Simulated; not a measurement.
## How much do the gradients of PbS with Sc replacing Pb depend on the method?

Cell: a supercell of PbS (rock salt type, Fm-3m) built from a COD entry, with the ions relaxed around the defect (PBE).

Space group Fm-3m (No. 225); a = 17.7945 Å.

| site | Wyckoff | site symmetry | x | y | z |
| --- | --- | --- | --- | --- | --- |
| Sc | 4a | m-3m | 0.0000 | 0.0000 | 0.0000 |
| Pb2 | 48h | m.m2 | 0.1659 | 0.1659 | 0.0000 |
| Pb5 | 32f | .3m | 0.3331 | 0.1669 | 0.1669 |
| Pb15 | 24e | 4m.m | 0.5000 | 0.5000 | 0.3322 |
| S28 | 32f | .3m | 0.1663 | 0.1663 | 0.1663 |
| S30 | 24e | 4m.m | 0.5000 | 0.5000 | 0.1499 |
| S32 | 48i | m.m2 | 0.5000 | 0.3341 | 0.3341 |
| S41 | 4b | m-3m | 0.5000 | 0.5000 | 0.5000 |

One atom of each set is listed; the run and its k-mesh use a cell of 54 atoms with edges of 12.58, 12.58, 12.58 Å.

First run. All values are calculated (DFT, PBE, plane waves and PAW, scalar-relativistic, 420 eV cutoff, Γ-centred 2×2×2 k-points, Fermi–Dirac smearing 0.01 eV, cell charge +1), not measured.

```csv
site,V_zz (10²¹ V/m²),η
Sc,0.00,–
Pb2,-3.31,0.65
Pb5,-0.15,0.00
Pb15,15.48,0.00
S28,0.099,0.00
S30,-2.22,0.00
S32,-0.44,0.60
```

Second run. The same atoms and settings, except that the functional is r2SCAN and the cutoff is 500 eV.

Question: Given the first result, estimate the second.

Answer: 

| site | V_zz | η | change of V_zz |
| --- | --- | --- | --- |
| Sc | 0.00 | – | 0.00 |
| Pb2 | -3.35 | 0.60 | -0.04 |
| Pb5 | -0.14 | 0.00 | +0.01 |
| Pb15 | 15.70 | 0.00 | +0.22 |
| S28 | 0.086 | 0.00 | -0.01 |
| S30 | -2.05 | 0.00 | +0.17 |
| S32 | -0.47 | 0.57 | -0.03 |

The largest change of V_zz is on Pb15, from 15.48 to 15.70. In per cent, |V_zz| changes by +1 on Pb, -8 on S (all sites that start above 0.5). Other sites without a gradient aren't listed.

The defect repeats with the cell of 54 atoms, so it feels its images: sites between two images don't show the values beside a lone defect, and zeros or small values of η there can come from the images' arrangement. The relaxation keeps the site symmetry m-3m of the start, so the impurity can't leave its site; a start off the site could end lower. A uniform background compensates the cell's charge. Spin–orbit coupling is left out, which by the program's warning shifts gradients at and beside heavy atoms such as Pb by some per cent, and by up to a factor of two.
For the first run: With a gap of 0.6 eV on this mesh, small gradients can still move by 0.1 × 10²¹ V/m² or more as the k-mesh gets denser.
For the second run: With a gap of 0.8 eV on this mesh, small gradients can still move by 0.1 × 10²¹ V/m² or more as the k-mesh gets denser.

Time and hardware: of two timed runs behind this (inputs of 54 atoms), the shorter needed 1.9 min of wall time and the longer 2.2 min, on 4 threads of Intel Xeon Platinum 8259CL (Skylake/Cascade Lake). Launch command: `dft run input.yaml --threads 4 --pin off --max-ram 8192MiB --backend cpu --events-out ev --progress --plain --runs-dir out`. The hosts were shared, so the times are rough. The program was a development build.
